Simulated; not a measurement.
# LaThN2

The computed numbers are results of LDA, scalar-relativistic (no spin polarisation) in a plane-wave PAW code at 420 eV, Γ-centred 10×10×10 mesh, 0.05 eV Gaussian smearing; PAW files: the program's generated set soft_2.

```xyz
4
Lattice="1.8232 1.0526 5.9553 -1.8232 1.0526 5.9553 0.0000 -2.1053 5.9553" Properties=species:S:1:pos:R:3 pbc="T T T"
La    0.0000    0.0000    0.0000
N     0.0000    0.0000   13.5400
N     0.0000    0.0000    4.3259
Th    0.0000    0.0000    8.9329
```

The chain of runs began from a structure of the Materials Project database, expanded in volume; all values here are this work's own. Such entries can be computed or ordered models and not known phases.

The run above is the reference. The same cell was run again with other input settings; several of them aren't fit for production, so the rows show the settings' effect and aren't properties of the material.

| keys changed | outcome | ΔE (meV/atom) | P (GPa) | gap on the mesh (eV) | cell moment (μB) | largest force component (eV/Å) | SCF iterations | rough core-seconds | new warnings |
| --- | --- | --- | --- | --- | --- | --- | --- | --- | --- |
| none (reference) | converged | 0.0 | 0.0 | metal | – | 0.000 | – | – | – |
| kpoints.mp_grid.shift: [0.5, 0.5, 0.5] | converged | -0.2 | 0.0 | metal | – | 0.008 | 7 | 24 | – |
| hamiltonian.pseudopotentials: {"kind": "paw", "source": "jth"} | refused | – | – | – | – | – | 0 | 0.1 | – |
| scf.n_extra_bands: 8; hamiltonian.xc: "lda" → "pbesol" | converged | – | 2.9 | metal | – | 0.028 | 6 | 18 | – |
| hamiltonian.xc: "lda" → "pbesol"; crystal.symmetry: {"detect": false} | converged | – | 2.9 | metal | – | 0.028 | 6 | 110 | – |
| scf.algorithm: "density_mixing"; scf.n_extra_bands: 4 | converged | 0.0 | 0.0 | metal | – | 0.000 | 7 | 26 | – |
| accuracy: "high" | converged | 0.0 | 0.0 | metal | – | 0.000 | 9 | 21 | – |

ΔE is the energy with the smearing extrapolated to zero. It is left out where the change alters the Hamiltonian or the spin treatment. The varied runs start from atomic densities (corrected by the program's trained start where that serves), with the default search for lower states unless a row changes it.

(1) What happens with these changes: hamiltonian.dispersion: "d3bj"?

(2) What happens with these changes: scf.occupations.width: 0.05 → null; scf.occupations.method: "gaussian" → "tetrahedron"?

Answers:

(1) outcome converged, P (GPa) -3.6, gap on the mesh (eV) metal, largest force component (eV/Å) 0.004, SCF iterations 7, rough core-seconds 17, new warnings dispersion damping borrowed.

(2) outcome converged, ΔE (meV/atom) -0.3, P (GPa) 0.0, gap on the mesh (eV) metal, largest force component (eV/Å) 0.004, SCF iterations 7, rough core-seconds 18, new warnings band table not solved further; tetrahedron derivatives may miss energy slope.

The pair part of a dispersion correction pulls inward (a three-body part mostly pushes out), and in metals and ionic crystals with large ions it often overbinds.

Of the reference: No spin–orbit coupling, a notable omission for heavy elements. The cell is a metal with an odd number of electrons, and spin polarisation wasn't tried.

Hardware for the timed runs behind this: 4 threads of Arm Neoverse N1. The hosts were shared with other jobs. The program was a development build.
